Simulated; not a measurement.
## Si: Al on a Si site

Method: DFT PBE, scalar-relativistic, plane waves, PAW. Settings: 420 eV cutoff, 2×2×2 k-mesh, shifted by half a step, Gaussian smearing of 0.02 eV, collinear spin in charge 0 alone.

Host crystal, relaxed:

```xyz
4
Lattice="3.8513 0.0000 0.0000 -1.9256 3.3353 0.0000 0.0000 0.0000 6.3650" Properties=species:S:1:pos:R:3 pbc="T T T"
Si    0.0000    2.2235    0.4006
Si    1.9256    1.1118    3.5831
Si    0.0000    2.2235    2.7820
Si    1.9256    1.1118    5.9645
```

Supercell of 36 atoms, rows in host cell vectors: -1 1 -1; 2 1 -1; -1 -2 -1. Atoms relax at the host's cell from a start displaced at random by 0.05 Å near the defect, so other minima may exist. The cell is small, so energies carry finite-size errors of tenths of an eV. The host's Kohn–Sham gap is 0.45 eV. Atoms are taken from and returned to the elements' standard states. Charged cells are corrected for image charges with the computed static dielectric tensor (mean 13.0) and aligned with the host's potential at far atoms (alignment terms reach 0.21 eV; the program doubts the alignment in some charges, where it is up to 0.03 eV). No band-filling term is added, and the Fermi level counts from the host's valence band top.

Starting moments were lost in some runs.

Defect: Al on a Si site at (0.333, 0.667, 0.063) of the host cell.

Question: What is the formation energy of the neutral defect?

Answer: 0.83 eV.

Question: Does the neutral defect carry a moment, and how do its surroundings relax?

Answer: It adds no moment. The nearest neighbours before are 3 Si at 2.36 Å, 1 Si at 2.38 Å; after relaxation the atoms near the site are 1 Si at 2.42 Å, 3 Si at 2.43 Å; the largest move is 0.07 Å.

Question: Charges +1, 0, -1 were computed. Which is stable where in the gap?

Answer: Among the charges computed the stable one is -1 at the valence band top and stays so across the gap. In charge +1, 0 the extra carrier would gain by moving to a band edge of the host, so it isn't bound in the gap. In charge +1, 0 the cell has partly filled bands: a level of the defect may be part filled, the carrier may sit in the host's bands, or levels may cross between the k points, so transitions that involve it are doubtful. Levels between neighbouring charges: (+1/0) -0.35 eV, (0/-1) 0.00 eV.

Timing: 6 of the runs behind this took 1.4 s to 1.9 min of wall time each (median 21 s), on 1 to 4 threads of AMD EPYC 7R43 (Zen 3) or Arm Neoverse V2 (where recorded). For example: PBE single point, 6.1 s on 4 threads; PBE relaxation (3 runs), 36 s to 1.9 min each on 4 threads. Launch command of the longest: `dft run input.yaml --threads 4 --pin off --max-ram 10240MiB --backend cpu --events-out ev --progress --plain --runs-dir out`. This isn't a like-for-like benchmark. Some machines were shared, and the program was a development build.
